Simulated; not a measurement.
A crystal relaxed with r2SCAN has space group C2/m (No. 12) and a = 17.569 Å, b = 4.266 Å, c = 11.585 Å, β = 108.2°.

```
atom  site       x       y       z
   K    4i  0.8134  0.0000  0.6586
   K    4i  0.6678  0.0000  0.8404
  Ag    4i  0.5920  0.0000  0.5112
  Ag    4i  0.5889  0.0000  0.0849
  Ag    4i  0.9778  0.0000  0.3677
  Ag    4i  0.9869  0.0000  0.1222
  Xx    4i  0.5332  0.0000  0.2754
  Xx    4i  0.6460  0.5000  0.0405
  Xx    4i  0.6623  0.5000  0.6140
```

With r2SCAN the gap is 0.38 eV and direct, at Γ. HSE06 gives a direct gap of 0.89 eV at Γ. Meshes: r2SCAN 6×6×2, HSE06 4×4×2.

**Question.** Which element is Xx?
A. S
B. Te
C. O
D. Se

**Answer.** A. Xx is S: an 18-atom cell of K₂Ag₄S₃ (C2/m) from a materials database. K has 6 S at 3.32–3.33 Å; K has 6 S at 3.13–3.36 Å; Ag has 3 S at 2.56–2.60 Å; Ag has 3 S at 2.48–2.68 Å; Ag has 3 S at 2.53–2.70 Å; Ag has 3 S at 2.50–2.73 Å; S has 6 Ag at 2.60–2.73 Å and 3 K at 3.33–3.36 Å; S has 3 Ag at 2.48–2.50 Å and 4 K at 3.13–3.33 Å (further sites aren't listed).

The values are computed, spin-unpolarised, and not measurements.

Spin-orbit coupling is left out.

The meshes of the hybrids are coarse, so their gaps aren't converged to the digits shown.

Cost: 5 timed runs behind this (inputs of 18 atoms) took 28 s to 3.2 min of wall time each (median 38 s), on one NVIDIA H100 GPU, with 5 threads of AMD EPYC 7R13 (Zen 3). Of these: r2SCAN single point, 34 s; r2SCAN relaxation, 47 s; HSE06 single point, 3.2 min. The times give a sense of scale, and aren't a controlled comparison. The hosts were shared, so the times are rough. The program was a development build.
